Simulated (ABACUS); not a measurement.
The system is YSb.

```
CELL_PARAMETERS angstrom
0.00000 3.09500 3.09500
3.09500 0.00000 3.09500
3.09500 3.09500 0.00000
ATOMIC_POSITIONS crystal
Sb 0.00000 0.00000 0.00000
Y 0.50000 0.50000 0.50000
```

| Quantity | Value |
| --- | --- |
| Program | ABACUS 3.10.1 |
| Task | single point |
| Functional | PBEsol |
| Potentials or basis | PseudoDojo NC SR 0.4.1 PBEsol standard |
| Cutoff | 1102 eV |
| Density cutoff | 4408 eV |
| Basis | plane waves |
| k mesh | 8 × 8 × 8 |
| Occupations | fermi-dirac, width 0.05 eV |
| Spin | no spin polarisation |

On this cell: pressure -2.1 GPa; largest force zero by symmetry; band gap on the k mesh none (metal or under the smearing width).

The same run follows on a disturbed copy (atoms moved at random, drawn with an rms of 0.05 Å):

```
CELL_PARAMETERS angstrom
0.00000 3.09500 3.09500
3.09500 0.00000 3.09500
3.09500 3.09500 0.00000
ATOMIC_POSITIONS crystal
Sb 0.99456 0.00094 0.99519
Y 0.50423 0.49907 0.50558
```

Q: What does the disturbed cell give?

A: The energy (extrapolated to zero smearing) moves by +6.1 meV/atom; pressure -2.0 GPa; largest force 0.339 eV/Å; band gap on the k mesh none (metal or under the smearing width).

Forces on the atoms (eV/Å):
```
Sb   0.123  0.294  0.113
Y   -0.123 -0.294 -0.113
```

Stress tensor (GPa, compression positive):
```
-2.12 -0.05 -0.02
-0.05 -1.89 -0.04
-0.02 -0.04 -2.13
```

Timing: of two timed runs behind this (PBEsol single point; inputs of 2 atoms), the shorter needed 6.7 s of wall time and the longer 50 s, on 4 MPI ranks of AMD EPYC 9R45 (Zen 5). Launch command: `OMP_NUM_THREADS=1 mpirun -np 4 abacus > log`. The hosts were shared with other jobs, which can slow a run.
